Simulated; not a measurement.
In2O3 with Pb replacing In: do the settings matter for the field gradients?

Cell: a supercell of In2O3 (corundum type, R-3c) built from an entry of the Crystallography Open Database (COD), with all atoms left at the host's positions.

```cif
data_In15PbO24
_symmetry_space_group_name_H-M 'R3:H'
_symmetry_Int_Tables_number 146
_cell_length_a 10.9740
_cell_length_b 10.9740
_cell_length_c 14.5100
_cell_angle_alpha 90.000
_cell_angle_beta 90.000
_cell_angle_gamma 120.000
loop_
_atom_site_label
_atom_site_type_symbol
_atom_site_symmetry_multiplicity
_atom_site_Wyckoff_symbol
_atom_site_fract_x
_atom_site_fract_y
_atom_site_fract_z
Pb Pb 3 a 0.0000 0.0000 0.3573
In2 In 9 b 0.1667 0.8333 0.6906
In5 In 3 a 0.0000 0.0000 0.1427
In6 In 9 b 0.1667 0.8333 0.4760
In9 In 3 a 0.0000 0.0000 0.6427
In10 In 9 b 0.8333 0.1667 0.3094
In13 In 3 a 0.0000 0.0000 0.8573
In14 In 9 b 0.8333 0.1667 0.5240
O17 O 9 b 0.8157 0.9823 0.5833
O18 O 9 b 0.3157 0.4823 0.5833
O19 O 9 b 0.1490 0.1490 0.2500
O20 O 9 b 0.3157 0.9823 0.5833
O29 O 9 b 0.1843 0.0177 0.4167
O30 O 9 b 0.6843 0.5177 0.4167
O31 O 9 b 0.8510 0.8510 0.7500
O32 O 9 b 0.6843 0.0177 0.4167
```

One atom of each set is listed; the run and its k-mesh use a cell of 40 atoms with edges of 7.97, 7.97, 7.97 Å.

Reference run. Level of theory: DFT, PBE, plane waves and PAW, scalar-relativistic, 420 eV cutoff, Γ-centred 3×3×3 k-points, Fermi–Dirac smearing 0.01 eV, cell charge -1.

Question: The input is changed as follows: `scf.initial_density.chi_scale`: not typed → 0.0. What happens to V_zz (10²¹ V/m²) and η?

Answer: 

```csv
site,V_zz reference,η reference,V_zz changed,η changed
Pb,11.98,0.00,11.98,0.00
In2,4.83,0.01,4.83,0.01
In5,5.16,0.00,5.16,0.00
In6,4.76,0.06,4.76,0.06
In9,4.82,0.00,4.82,0.00
In10,4.92,0.08,4.92,0.08
O17,-4.55,0.52,-4.55,0.52
O18,-4.44,0.55,-4.44,0.55
O19,-4.32,0.48,-4.32,0.48
O29,-4.52,0.62,-4.52,0.62
O30,-4.37,0.56,-4.37,0.56
O32,-4.55,0.53,-4.55,0.53
```

All printed values agree. The table leaves out 4 of the 16 sites, with |V_zz| up to 4.92; their tensors move by 0.01 at most along any direction. Mixing, solver and start steer the path to self-consistency, not the state that is reached here. SCF iterations: 11 and 9.

On the reference run: The defect repeats with the cell of 40 atoms, so it feels its images: sites between two images don't show the values beside a lone defect, and zeros or small values of η there can come from the images' arrangement. In and O carry a gradient in the pure host already, so the values there aren't the defect's effect alone. A uniform background compensates the cell's charge. Spin–orbit coupling is left out, which by the program's warning shifts gradients at and beside heavy atoms such as Pb by some per cent, and by up to a factor of two. The cell keeps the host's lattice, where the PBE pressure is 13 GPa (in a charged cell this depends on the convention for the mean potential). The neighbours have not yet relaxed around the defect (largest force 1.8 eV/Å), so a real crystal will differ.

Run times: of two timed runs behind this (inputs of 40 atoms), the shorter needed 2.9 min of wall time and the longer 3.1 min, on one thread of Arm Neoverse V1. Launch command: `dft run input.yaml --threads 1 --pin off --max-ram 3072MiB --backend cpu --events-out ev --progress --plain --runs-dir out`. The machines were shared, so the times are rough. The program was a development build.
